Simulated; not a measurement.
Runs of the program on LaNiC2. The structure is orthorhombic, space group Amm2 (No. 38). The conventional cell has a = 3.997 Å, b = 4.539 Å, c = 6.119 Å, α = 90.00°, β = 90.00°, γ = 90.00°. La (site symmetry mm2) is surrounded by 8 C at 2.80 to 2.83 Å and 6 Ni at 3.10 to 3.11 Å. Ni (site symmetry mm2) is surrounded by 4 C at 1.97 to 2.02 Å. C (site symmetry m) has 1 C at 1.36 Å as nearest neighbours. The cell is a database's computed one.

| task | level | potentials or basis | spin | U | cutoff (eV) | points for each segment of the path | hubbard projectors | double counting | gap on the mesh (eV) | pressure (GPa) | moment (μB) | V0 of scaled cells (Å³/atom) | B0 (GPa) | largest force (eV/Å) |
| --- | --- | --- | --- | --- | --- | --- | --- | --- | --- | --- | --- | --- | --- | --- |
| band structure | LDA+U | built-in PAW | collinear, ferromagnetic start | La f U = 8 eV, Ni d U = 1 eV | 420 | 14 | ortho-atomic (the default) | fll (the default) | none | (c) | 0.00 | - | - | 0.24 |
| band structure | PBE | JTH PAW | collinear, ferromagnetic start | - | 2400 | 14 | - | - | none | 2.1 | 0.00 | - | - | 0.11 |
| single point | PBE | built-in PAW | collinear, ferromagnetic start | - | 600 | - | - | - | none | 1.5 | 0.00 | - | - | 0.11 |
| equation of state | PBEsol | built-in PAW | non-collinear, ferromagnetic start, SOC | - | 420 | - | - | - | - | - | - | (a) | 168 | - |
| density of states | PBE | built-in PAW | collinear, ferromagnetic start | - | 420 | - | - | - | none | 1.6 | 0.00 | - | - | 0.12 |
| equation of state | RPBE | built-in PAW | collinear, ferromagnetic start | - | 420 | - | - | - | - | - | - | 14.32 | (b) | - |
| band structure | LDA | built-in PAW | collinear, ferromagnetic start | - | 420 | 14 | - | - | none | (d) | 0.00 | - | - | 0.06 |

Alike in all rows: cell as given; k mesh 7 × 7 × 7; smearing fermi-dirac 0.05 eV.

Q: Fill in the values left out.

A: (a) 13.56; (b) 145; (c) -5.0; (d) -7.5.

Caveats: the starting moments weren't kept (some runs); spin-orbit coupling is left out, which moves the levels of the heavy elements (some runs); the PAW data sets come from PBE, with cores solved anew for the run's functional, which leaves a small shift of forces and pressure (some runs); the cell was scaled at fixed shape and fractional positions, which overstates the stiffness of a crystal with free parameters, most of all of layers and chains (some runs); the magnetic or orbital state may not be the lowest (some runs); the U is typed as a test and isn't derived for this compound (some runs); the potentials were made for another functional, which shifts forces and pressure (some runs).

A k mesh can miss the band edges, and rows without SOC leave out spin-orbit coupling on La.

A gap of «none» marks a metal or a gap under the smearing width.

Timing: 7 timed runs behind this (inputs of 4 atoms) took 19 s to 6.8 min of wall time each (median 28 s), on 2 threads of AMD EPYC 7B13 (Zen 3). Among them: PBE single point, 19 s; LDA+U band structure, 26 s; LDA band structure, 28 s; RPBE equation of state, 82 s; PBE band structure, 3.3 min; PBEsol equation of state with spin-orbit coupling, 6.8 min. Each time covers all that its run computed. The hosts were shared with other jobs. The program was a development build.
